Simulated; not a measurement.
Ru: settings compared

Input:

```yaml
crystal:
  lattice:
    - [2.70756445, 0.0, 0.0]
    - [-2.70756445, 4.68964403, 0.0]
    - [0.0, 0.0, 4.28749881]
  atoms:
    - { symbol: Ru, position: [0.3333, 0.33335, 0.25] }
    - { symbol: Ru, position: [0.3333, 0.83335, 0.25] }
    - { symbol: Ru, position: [0.6666, 0.16665, 0.75] }
    - { symbol: Ru, position: [0.6666, 0.66665, 0.75] }
  symmetry: { tolerance: 0.0003 }
kpoints:
  mp_grid: { grid: [8, 4, 4], shift: [0, 0, 0] }
magnetization:
  spin_polarized: false
scf:
  occupations: { method: fermi_dirac, width: 0.1233 }
hamiltonian:
  pseudopotentials: { kind: paw }
  xc: pbe
basis:
  ecutwfc: 420
output:
  forces: true
  stress: true
  eigenvalues: true
```

Run with:

```bash
dft run input.yaml --threads 1 --pin off --max-ram 2560MiB --backend cpu --events-out ev --progress --plain --runs-dir out
```

Origin of the cell: a database entry, scaled a little.

Output of this run (shortened):

```
SCF iter   1: F=—  HF=-23514.852066 eV  Δρ=7.69e-3  dr2=6.91e-3
SCF iter   2: F=—  HF=-23514.856817 eV  Δρ=4.43e-3  dr2=2.34e-3
SCF iter   3: F=—  HF=-23514.858782 eV  Δρ=2.96e-4  dr2=1.80e-5
SCF iter   4: F=—  HF=-23514.858713 eV  Δρ=5.33e-5  dr2=8.82e-7
SCF iter   5: F=-23514.858714 eV  HF=-23514.858714 eV  Δρ=1.11e-5  dr2=4.22e-8
SCF iter   6: F=-23514.858714 eV  HF=-23514.858714 eV  Δρ=1.34e-6  dr2=5.54e-10
SCF 1 converged in 6 iterations: F = -23514.858714 eV  dr2 = 5.54e-10
SCF converged after 6 iterations
Free energy (F): -23514.858714 eV
Harris-Foulkes:  -23514.858714 eV  (|F-HF|=2.18e-10)
Internal energy: -23514.727168 eV  (E = F + TS)
E sigma→0 (E₀):  -23514.792941 eV
Entropy (-TS):   -0.131545 eV (-32.886 meV/atom)
Fermi energy:    23.437306 eV
--- Per-component energies (eV) ---
  E_band       = -216.732119
  E_kinetic    = 2056.959138
  E_local      = -5039.969759  (includes V_loc(G=0)·N_el)
  E_nonlocal   = 1371.539781
  E_hartree    = 1619.250998
  E_xc         = -762.711582
  E_vxc        = -957.625368  (∫ρ·V_xc dr)
  E_paw        = -13842.599440  (= ΣΔE_a)
  E_vpaw       = -886.136218  (= ΣTr[D̂ρ^β])
  E_aug_tail   = -0.000775  (compensation charges beyond the density's cutoff)
  E_ewald      = -8917.195530
  E_smearing   = -0.131545  (= −TS)
  Σ components = -23514.858714   (vs F -23514.858714, Δ=0.00e0)
--- Forces (eV/Å), atoms counted from 1 ---
  atom   1  Ru     0.000000    -0.001133    -0.000000
  atom   2  Ru     0.000000    -0.001133    -0.000000
  atom   3  Ru    -0.000000     0.001133    -0.000000
  atom   4  Ru    -0.000000     0.001133    -0.000000
  max |Σ_I F_I| component: 5.20e-18 eV/Å
--- Stress (GPa, compression-positive) ---
        3.831276      -0.000000       0.000000
       -0.000000       3.836450       0.000000
        0.000000       0.000000       3.588612
  P = ⅓ Tr σ = 3.7521 GPa (37.521 kbar)
```

The same input was run again with these changes:

1. `magnetization` { spin_polarized: false } → { spin_polarized: true } (starts: small); `crystal.symmetry` { tolerance: 0.0003 } → { detect: false }; `scf.n_extra_bands` default → 16; typed moments: Ru1 0.2, Ru2 0.2, Ru3 0.2, Ru4 0.2
2. `scf.mixing.algorithm` default → anderson; `scf.mixing.beta` default → 0.1; `basis.ecutwfc` 420 → "400 eV"; `scf.algorithm` default → density_mixing
3. `kpoints.mp_grid.grid` [8, 4, 4] → [10, 5, 5]
4. `hamiltonian.hubbard` default → { sites: [{ species: Ru, l: d, u_eff: 20.0 }] }; `scf.max_iter` default → 100

```
 run        end  SCF iterations  P (GPa)  max force component (eV/Å)  moment (μB)  ΔE(σ→0) (meV/atom)
base  converged               6     3.75                       0.001            –                   0
   1  converged               8     3.75                       0.001         0.00                0.00
   2  converged               9     3.77                       0.001            –                0.41
   3  converged               6     3.98                       0.001            –               12.98
   4  converged              21   102.58                       0.463            –                   –
```

Energies are compared only where functional, datasets, charge and starting cell are the same.

Not properties of the system: run 4 (an enormous U).

Caveats of the base run: no moments, though an odd count or open d shells may carry them; the k mesh is coarse if the cell is a metal.

Run 1: a starting moment was lost.
Run 2: the cutoff lies below the datasets' advice.
Run 4: the electronic state may be unstable; the program can leave such a cell on a higher state.

Time of the base run: 3.8 s of wall time on 1 CPU thread(s) of a shared host, from the program's own first density.
